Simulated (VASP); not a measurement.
# MoSe2 (R3m) in VASP: a series of runs

Runs on MoSe2. Level: PBE. Tasks: electric field gradients.

All numbers are computed with VASP 6.6.1; they aren't measurements. Logs are shortened: lines on timing, memory, paths and dates and some standing lists are left out, and cuts for length are marked.

### Step 1. The cell of the first run

Symmetry: R3m, No. 160, trigonal system. Conventional cell: a = 3.314 Å, b = 3.314 Å, c = 19.520 Å, α = 90.00°, β = 90.00°, γ = 120.00°. Around Mo (site symmetry 3m) lie 6 Se at 2.51 Å. Se (site symmetry 3m) is surrounded by 3 Mo at 2.51 Å. Se (site symmetry 3m) has 3 Mo at 2.51 Å as nearest neighbours.

Measurements of this composition are mostly on another form, of space group No. 194.

### Step 2. Electric field gradients, PBE (volume scaled by 1.02, crystal datasets)

INCAR reads:

```
PREC     = Accurate       # precision mode
ENCUT    = 520            # plane-wave cutoff, eV
EDIFF    = 1E-8           # SCF threshold, eV
ISMEAR   = -1             # smearing method
SIGMA    = 0.08           # smearing width, eV
LREAL    = False          # projectors in reciprocal space
LASPH    = True           # aspherical terms in the spheres
NELM     = 100            # most SCF steps
ALGO     = Fast           # electronic algorithm
ISIF     = 2              # what is computed and relaxed
LWAVE    = False          # write WAVECAR
LCHARG   = False          # write CHGCAR
GGA      = PE             # functional
LEFG     = True         
NBANDS   = 20             # bands
```

KPOINTS reads:

```
Automatic mesh
0
Gamma
  13 13 13
```

POSCAR reads:

```
MoSe2
1.0
    1.6569019325      0.9566127767      6.5068091946
   -1.6569019325      0.9566127767      6.5068091946
    0.0000000000     -1.9132255535      6.5068091946
Mo Se
1 2
Direct
    0.6667000000      0.6667000000      0.6667000000
    0.2503666667      0.2503666667      0.2503666667
    0.4167000000      0.4167000000      0.4167000000
```

Potentials or basis: VASP PAW PBE potentials, release 64 (Mo_sv, Se).

On the command line:

```sh
$ cat potpaw_PBE.64/Mo_sv/POTCAR potpaw_PBE.64/Se/POTCAR > POTCAR
$ mpirun -np 1 vasp_std > vasp.out
```

OUTCAR:

```text
PREC = Accurate
   ENCUT = 520
   EDIFF = 1E-8
   ISMEAR = -1
   LREAL = False
   LASPH = True
   NELM = 100
   ISIF = 2
   GGA = PE

 ion  position               nearest neighbor table
   1  0.667  0.667  0.667-   2 2.51   2 2.51   2 2.51   3 2.51   3 2.51   3 2.51
   2  0.250  0.250  0.250-   1 2.51   1 2.51   1 2.51
   3  0.417  0.417  0.417-   1 2.51   1 2.51   1 2.51

  LATTYP: Found a trigonal (rhomboedric) cell.
 ALAT       =     6.7822561079
 COS(alpha) =     0.8806354861

  Lattice vectors:

 A1 = (   1.6569019325,   0.9566127767,   6.5068091946)
 A2 = (  -1.6569019325,   0.9566127767,   6.5068091946)
 A3 = (   0.0000000000,  -1.9132255535,   6.5068091946)

Analysis of symmetry for initial positions (statically):
=====================================================================
 Subroutine PRICEL returns:
 Original cell was already a primitive cell.

 Routine SETGRP: Setting up the symmetry group for a
 trigonal (rhombohedral) supercell.

 Subroutine GETGRP returns: Found  6 space group operations
 (whereof  6 operations were pure point group operations)
 out of a pool of 12 trial point group operations.

The static configuration has the point symmetry C_3v.

Analysis of symmetry for dynamics (positions and initial velocities):
=====================================================================
 Subroutine PRICEL returns:
 Original cell was already a primitive cell.

 Routine SETGRP: Setting up the symmetry group for a
 trigonal (rhombohedral) supercell.

 Subroutine GETGRP returns: Found  6 space group operations
 (whereof  6 operations were pure point group operations)
 out of a pool of 12 trial point group operations.

The dynamic configuration has the point symmetry C_3v.

 Subroutine INISYM returns: Found  6 space group operations
 (whereof  6 operations are pure point group operations),
 and found     1 'primitive' translations

----------------------------------------------------------------------------------------

                                     Primitive cell

  volume of cell :      61.8803

  direct lattice vectors                    reciprocal lattice vectors
     1.656901933  0.956612777  6.506809195     0.301768011  0.174225842  0.051228386
    -1.656901933  0.956612777  6.506809195    -0.301768011  0.174225842  0.051228386
     0.000000000 -1.913225554  6.506809195     0.000000000 -0.348451684  0.051228386

  length of vectors
     6.782256108  6.782256108  6.782256108     0.352197280  0.352197280  0.352197280

  position of ions in fractional coordinates (direct lattice)
     0.666700000  0.666700000  0.666700000
     0.250366667  0.250366667  0.250366667
     0.416700000  0.416700000  0.416700000

  ion indices of the primitive-cell ions
   primitive index   ion index
                 1           1
                 2           2
                 3           3

----------------------------------------------------------------------------------------

 KPOINTS: Automatic mesh

Automatic generation of k-mesh.
 Grid dimensions read from file:
 generate k-points for:   13   13   13

 Generating k-lattice:

  Cartesian coordinates                     Fractional coordinates (reciprocal lattice)
     0.023212924  0.013401988  0.003940645     0.076923077  0.000000000  0.000000000
    -0.023212924  0.013401988  0.003940645     0.000000000  0.076923077  0.000000000
     0.000000000 -0.026803976  0.003940645     0.000000000  0.000000000  0.076923077

  Length of vectors
     0.027092098  0.027092098  0.027092098

  Shift w.r.t. Gamma in fractional coordinates (k-lattice)
     0.000000000  0.000000000  0.000000000

 Subroutine IBZKPT returns following result:
 ===========================================

 Found    231 irreducible k-points:

 Following reciprocal coordinates:
            Coordinates               Weight
  0.000000  0.000000  0.000000      1.000000
  0.076923 -0.000000 -0.000000      6.000000
  0.153846  0.000000  0.000000      6.000000
  0.230769 -0.000000  0.000000      6.000000
  0.307692  0.000000  0.000000      6.000000
  0.384615  0.000000 -0.000000      6.000000
[... 16 lines left out ...]
  0.384615  0.153846  0.000000     12.000000
  0.461538  0.153846 -0.000000     12.000000
 [... further k-points ...]
   k-points           NKPTS =    231   k-points in BZ     NKDIM =    231   number of bands    NBANDS=     20
   number of dos      NEDOS =    301   number of ions     NIONS =      3
   total plane-waves  NPLWV = 125000
   dimension x,y,z NGX =    50 NGY =   50 NGZ =   50
   dimension x,y,z NGXF=   100 NGYF=  100 NGZF=  100
   ions per type =               1   2
   NGX,Y,Z   is equivalent  to a cutoff of  12.26, 12.26, 12.26 a.u.
   NGXF,Y,Z  is equivalent  to a cutoff of  24.51, 24.51, 24.51 a.u.
 SYSTEM =  unknown system
   PREC   = accura    normal or accurate (medium, high low for compatibility)
   ISTART =      0    job   : 0-new  1-cont  2-samecut
   ICHARG =      2    charge: 1-file 2-atom 10-const
   ISPIN  =      1    spin polarized calculation?
   LNONCOLLINEAR =      F non collinear calculations
   LSORBIT =      F    spin-orbit coupling
   LASPH  =      T    aspherical Exc in radial PAW
   ENCUT  =  520.0 eV  38.22 Ry    6.18 a.u.  12.61 12.61 12.61*2*pi/ulx,y,z
   NELM   =    100;   NELMIN=  2; NELMDL= -5     # of ELM steps
   EDIFF  = 0.1E-07   stopping-criterion for ELM
   LREAL  =      F    real-space projection
   EDIFFG = 0.1E-06   stopping-criterion for IOM
   NSW    =      0    number of steps for IOM
   IBRION =     -1    ionic relax: 0-MD 1-quasi-New 2-CG
   NFREE  =      0    steps in history (QN), initial steepest desc. (CG)
   ISIF   =      2    stress and relaxation
   ISYM   =      2    0-nonsym 1-usesym 2-fastsym
   POTIM  = 0.5000    time-step for ionic-motion
   TEBEG  =    0.0;   TEEND  =   0.0 temperature during run
   PSTRESS=    0.0 pullay stress
   NELECT =      26.0000    total number of electrons
   NUPDOWN=      -1.0000    fix difference up-down
   EMIN   =  10.00;   EMAX   =-10.00  energy-range for DOS
   EFERMI =   0.00;   METHOD = LEGACY
   ISMEAR =    -1;   SIGMA  =   0.08  broadening in eV -4-tet -1-fermi 0-gaus
   EFERMI_NEDOS =   21; number of points for ismear=-14 and -15
   IALGO  =     68    algorithm
   IMIX   =      4    mixing-type and parameters
     AMIX     =   0.40;   BMIX     =  1.00
     AMIX_MAG =   1.60;   BMIX_MAG =  1.00
  volume/ion in A,a.u.               =      20.63       139.20
  Fermi-wavevector in a.u.,A,eV,Ry     =   1.226164  2.317114 20.456058  1.503478
  Thomas-Fermi vector in A             =   2.361175
   LORBIT       =      0    0 simple, 1 ext, 2 COOP (PROOUT), +10 PAW based schemes
   GGA     = PE    functional components
   LHFCALC =     F    Hartree Fock is set to
   AEXX    =    0.0000 exact exchange contribution
   IVDW    =     0    specifies the selected vdW correction
   LEPSILON=     F    determine dielectric tensor
   LRPA    =     F    only Hartree local field effects (RPA)
 non-spin polarized calculation
 RMM-DIIS sequential band-by-band and
  energy-cutoff  :      520.00
  volume of cell :       61.88
 maximum number of plane-waves:      1686
   NGX = 25   NGY = 25   NGZ = 25

 number of electron      26.0000000 magnetization

 Free energy of the ion-electron system (eV)
  ---------------------------------------------------
  ext. energy  EPLUGINS =         0.00000000
  ---------------------------------------------------
  free energy    TOTEN  =       -19.91692903 eV

  energy without entropy =      -19.91680257  energy(sigma->0) =      -19.91686580

 E-fermi :   6.6511     XC(G=0): -10.5149

 val. band max:        6.2953901415   @ k =   0.4615   0.4615   0.4615
 cond. band min:       7.2173887450   @ k =  -0.3077   0.3077   0.0000
 fundamental gap:      0.9219986035
 Fermi energy:         6.6511074465

 k-point     1 :       0.0000    0.0000    0.0000
  band No.  band energies     occupation
      1     -55.0029      2.00000
      2     -29.1624      2.00000
      3     -29.0080      2.00000
      4     -29.0080      2.00000
      5      -8.6332      2.00000
      6      -7.2184      2.00000
[... 12 lines left out ...]
     19      14.0753      0.00000
[... 513 lines left out ...]
      4     -29.0885      2.00000
      5      -6.9635      2.00000
      6      -6.5498      2.00000
[... 12 lines left out ...]
     19      14.0794      0.00000
     20      14.7553      0.00000

 [... further k-points ...]

------------------------ aborting loop because EDIFF is reached ----------------------------------------

  FORCE on cell =-STRESS in cart. coord.  units (eV):
  Direction    XX          YY          ZZ          XY          YZ          ZX
  --------------------------------------------------------------------------------------
  -------------------------------------------------------------------------------------
  Total        1.3761430      1.3761430      3.1847463      0.0000000     -0.0000000      0.0000000
  in kB       35.6304933     35.6304933     82.4580605      0.0000000     -0.0000000      0.0000000
  external PRESSURE =      51.2396824 kB  Pullay stress =       0.0000000 kB

 VOLUME and BASIS-vectors are now :
 -----------------------------------------------------------------------------
  energy-cutoff  :      520.00
  volume of cell :       61.88
      direct lattice vectors                 reciprocal lattice vectors
     1.656901933  0.956612777  6.506809195     0.301768011  0.174225842  0.051228386
    -1.656901933  0.956612777  6.506809195    -0.301768011  0.174225842  0.051228386
     0.000000000 -1.913225554  6.506809195     0.000000000 -0.348451684  0.051228386

 POSITION                                       TOTAL-FORCE (eV/Angst)
 -----------------------------------------------------------------------------------
      0.00000     -0.00000     13.01427         0.000000     -0.000000      0.105883
      0.00000     -0.00000      4.88726         0.000000      0.000000     -0.824317
      0.00000     -0.00000      8.13416         0.000000     -0.000000      0.718434
 -----------------------------------------------------------------------------------
    total drift:                                0.000000      0.000000      0.000034

  FREE ENERGIE OF THE ION-ELECTRON SYSTEM (eV)
  ---------------------------------------------------
  free  energy   TOTEN  =       -19.9169290301 eV

  energy  without entropy=      -19.9168025671  energy(sigma->0) =      -19.91686580

 Electric field gradients (V/A^2)
---------------------------------------------------------------------
 ion       V_xx      V_yy      V_zz      V_xy      V_xz      V_yz
---------------------------------------------------------------------
   1      41.686    41.686   -83.373     0.000     0.000     0.000
   2      54.017    54.017  -108.033     0.000    -0.000     0.000
   3      54.589    54.589  -109.179    -0.000    -0.000     0.000
---------------------------------------------------------------------

 Electric field gradients after diagonalization (V/A^2)
 (convention: |V_zz| > |V_xx| > |V_yy|)
----------------------------------------------------------------------
 ion       V_xx      V_yy      V_zz     asymmetry (V_yy - V_xx)/ V_zz
----------------------------------------------------------------------
   1      41.686    41.686   -83.373       0.000
   2      54.017    54.017  -108.033       0.000
   3      54.589    54.589  -109.179       0.000
----------------------------------------------------------------------

           NMR quadrupolar parameters

 Cq : quadrupolar parameter    Cq=e*Q*V_zz/h
 eta: asymmetry parameters     (V_yy - V_xx)/ V_zz
 Q  : nuclear electric quadrupole moment in mb (millibarn)
----------------------------------------------------------------------
 ion       Cq(MHz)       eta       Q (mb)
----------------------------------------------------------------------
   1      -0.202       0.000       1.000
   2      -0.261       0.000       1.000
   3      -0.264       0.000       1.000
----------------------------------------------------------------------
```

Run time: 13 min. Hardware: 1 thread of Intel Xeon 6975P-C (Granite Rapids), shared host; peak memory 0.55 GiB.

Results:

```yaml
Free_energy: -19.9169 eV
Pressure: 5.1 GPa
Largest_force: 0.824 eV/Å
Band_gap_on_the_k_mesh: 0.92 eV, indirect (least direct gap 1.53 eV)
```

Forces on the atoms (eV/Å):
```
Mo   0.000  0.000  0.106
Se   0.000  0.000 -0.824
Se   0.000  0.000  0.718
```

Stress tensor (GPa, compression positive):
```
3.56 0.00 0.00
0.00 3.56 0.00
0.00 0.00 8.25
```

Electric field gradients, principal values (V/Å²):
```tsv
atom	Vxx	Vyy	Vzz
1 Mo	41.686	41.686	-83.373
2 Se	54.017	54.017	-108.033
3 Se	54.589	54.589	-109.179
```

Caveat: an odd mesh through Γ misses points on the zone boundary, where band edges often lie.

### Step 3. Electric field gradients, PBE (volume scaled by 0.99, crystal datasets)

INCAR reads:

```
SYSTEM = MoSe2
  PREC = Accurate
  ENCUT = 520
  EDIFF = 1E-8
  ISMEAR = -1
  SIGMA = 0.08
  LREAL = .False.
  LASPH = .True.
  NELM = 100
  ALGO = Fast
  ISIF = 2
  LWAVE = .False.
  LCHARG = .False.
  GGA = PE
  LEFG = .True.
  NBANDS = 20
```

KPOINTS reads:

```
Automatic mesh
0
Gamma
  13 13 13
  0 0 0
```

POSCAR reads:

```
MoSe2
1.0
    1.6404958853      0.9471407410      6.4423811094
   -1.6404958853      0.9471407410      6.4423811094
    0.0000000000     -1.8942814820      6.4423811094
Mo Se
1 2
Direct
    0.6667000000      0.6667000000      0.6667000000
    0.2503666667      0.2503666667      0.2503666667
    0.4167000000      0.4167000000      0.4167000000
```

Potentials or basis: VASP PAW PBE potentials, release 64 (Mo_sv, Se).

On the command line:

```sh
$ cat potpaw_PBE.64/Mo_sv/POTCAR potpaw_PBE.64/Se/POTCAR > POTCAR
$ mpirun -np 1 vasp_std > vasp.out
```

OUTCAR:

```text
SYSTEM = MoSe2
   PREC = Accurate
   ENCUT = 520
   EDIFF = 1E-8
   ISMEAR = -1
   LREAL = .False.
   LASPH = .True.
   NELM = 100
   ISIF = 2
   GGA = PE

 ion  position               nearest neighbor table
   1  0.667  0.667  0.667-   2 2.48   2 2.48   2 2.48   3 2.49   3 2.49   3 2.49
   2  0.250  0.250  0.250-   1 2.48   1 2.48   1 2.48
   3  0.417  0.417  0.417-   1 2.49   1 2.49   1 2.49

  LATTYP: Found a trigonal (rhomboedric) cell.
 ALAT       =     6.7151006464
 COS(alpha) =     0.8806354861

  Lattice vectors:

 A1 = (   1.6404958853,   0.9471407410,   6.4423811094)
 A2 = (  -1.6404958853,   0.9471407410,   6.4423811094)
 A3 = (   0.0000000000,  -1.8942814820,   6.4423811094)

Analysis of symmetry for initial positions (statically):
=====================================================================
 Subroutine PRICEL returns:
[... 752 lines left out ...]
    -1.640495885  0.947140741  6.442381109    -0.304785891  0.175968216  0.051740704
     0.000000000 -1.894281482  6.442381109     0.000000000 -0.351936432  0.051740704

 POSITION                                       TOTAL-FORCE (eV/Angst)
 -----------------------------------------------------------------------------------
      0.00000      0.00000     12.88541         0.000000      0.000000      0.114136
      0.00000      0.00000      4.83887         0.000000      0.000000     -1.345442
      0.00000      0.00000      8.05362         0.000000      0.000000      1.231307
 -----------------------------------------------------------------------------------
    total drift:                               -0.000000     -0.000000     -0.000156

  FREE ENERGIE OF THE ION-ELECTRON SYSTEM (eV)
  ---------------------------------------------------
  free  energy   TOTEN  =       -19.8341618962 eV

  energy  without entropy=      -19.8340411596  energy(sigma->0) =      -19.83410153

 Electric field gradients (V/A^2)
---------------------------------------------------------------------
 ion       V_xx      V_yy      V_zz      V_xy      V_xz      V_yz
---------------------------------------------------------------------
   1      43.159    43.159   -86.318     0.000    -0.000     0.000
   2      56.322    56.322  -112.644    -0.000    -0.000    -0.000
   3      57.081    57.081  -114.161    -0.000    -0.000     0.000
---------------------------------------------------------------------

 Electric field gradients after diagonalization (V/A^2)
 (convention: |V_zz| > |V_xx| > |V_yy|)
----------------------------------------------------------------------
 ion       V_xx      V_yy      V_zz     asymmetry (V_yy - V_xx)/ V_zz
----------------------------------------------------------------------
   1      43.159    43.159   -86.318       0.000
   2      56.322    56.322  -112.644       0.000
   3      57.081    57.081  -114.161       0.000
----------------------------------------------------------------------

           NMR quadrupolar parameters

 Cq : quadrupolar parameter    Cq=e*Q*V_zz/h
 eta: asymmetry parameters     (V_yy - V_xx)/ V_zz
 Q  : nuclear electric quadrupole moment in mb (millibarn)
----------------------------------------------------------------------
 ion       Cq(MHz)       eta       Q (mb)
----------------------------------------------------------------------
   1      -0.209       0.000       1.000
   2      -0.272       0.000       1.000
   3      -0.276       0.000       1.000
----------------------------------------------------------------------
```

It took 12 min on 1 thread of Intel Xeon 6975P-C (Granite Rapids), shared host; peak memory 0.54 GiB.

What came out:

* Free energy: -19.8342 eV
* Pressure: 9.5 GPa
* Largest force: 1.345 eV/Å
* Band gap on the k mesh: 0.92 eV, indirect (least direct gap 1.59 eV)

Forces in eV/Å, atoms in the order of the input:
```
Mo   0.000  0.000  0.114
Se   0.000  0.000 -1.345
Se   0.000  0.000  1.231
```

Electric field gradients, principal values (V/Å²):
```
atom     Vxx     Vyy       Vzz
1 Mo  43.159  43.159   -86.318
2 Se  56.322  56.322  -112.644
3 Se  57.081  57.081  -114.161
```

Caveat: an odd mesh through Γ misses points on the zone boundary, where band edges often lie; forces of over 1 eV/Å show positions far from the minimum, so gaps and moduli don't describe the material at rest.
